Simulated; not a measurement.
Bands of FeSi2

```
CELL_PARAMETERS angstrom
2.68400 0.00000 0.00000
0.00000 2.68400 0.00000
0.00000 0.00000 5.12800
ATOMIC_POSITIONS crystal
Fe 0.00000 0.00000 0.00000
Si 0.50000 0.50000 0.27000
Si 0.50000 0.50000 0.73000
```

Atoms are numbered in the order listed.

The cell is COD entry 9016134, as deposited and not checked against the literature; nothing was relaxed. It differs from other determinations.

Computed with DFT, PBEsol, all-electron LAPW, scalar-relativistic.

Numerical set-up: a Γ-centred 14×14×7 k mesh, Fermi–Dirac smearing of 0.08 eV, basis error target 0.5 meV/atom, spin-polarised from start moments Fe1 3 μB (the moments died away, and the run ended non-magnetic).

Points in fractions of the reciprocal vectors of this cell: Γ (0, 0, 0), X (0, 0.5, 0), M (0.5, 0.5, 0), Z (0, 0, 0.5), R (0, 0.5, 0.5), A (0.5, 0.5, 0.5). The path joins them by straight lines in the order Γ–X–M–Γ–Z–R–A–Z–X; legs that retrace an earlier one aren't tabulated. Energies are in eV from the Fermi level.

Question: Is there a gap?

Answer: None at this level of theory (metallic, semimetallic, or a small gap that the functional closes).

Question: List the levels between -8 and 2.5 eV at the symmetry points.

Answer: 
Γ: -7.98, -3.62, -1.65, -1.52 (×2), -0.63
X: -7.99, -7.01, -4.45, -3.83, -3.19, -2.09, -1.10, 0.13, 1.46, 2.31
M: -7.81, -4.65 (×2), -4.44 (×2), -3.18, -2.25, 0.18, 0.42
Z: -4.19, -3.60, -2.35, -1.56 (×2), -0.63, 2.47
R: -7.04, -6.22, -3.15, -2.45, -2.09, -1.11, 0.60, 2.29
A: -7.50, -5.29 (×2), -4.46, -3.33 (×2), -1.80, 0.18, 0.44 (×2), 1.18

Time and hardware: the run behind this (3 atoms in its input) took 2.3 min of wall time on one thread of Arm Neoverse V2, with a peak memory of 0.93 GiB. Command: `dft run input.yaml --threads 1 --pin off --max-ram 6144MiB --backend cpu --events-out ev --progress --plain --runs-dir out`. The host was shared, and the program was a development build.
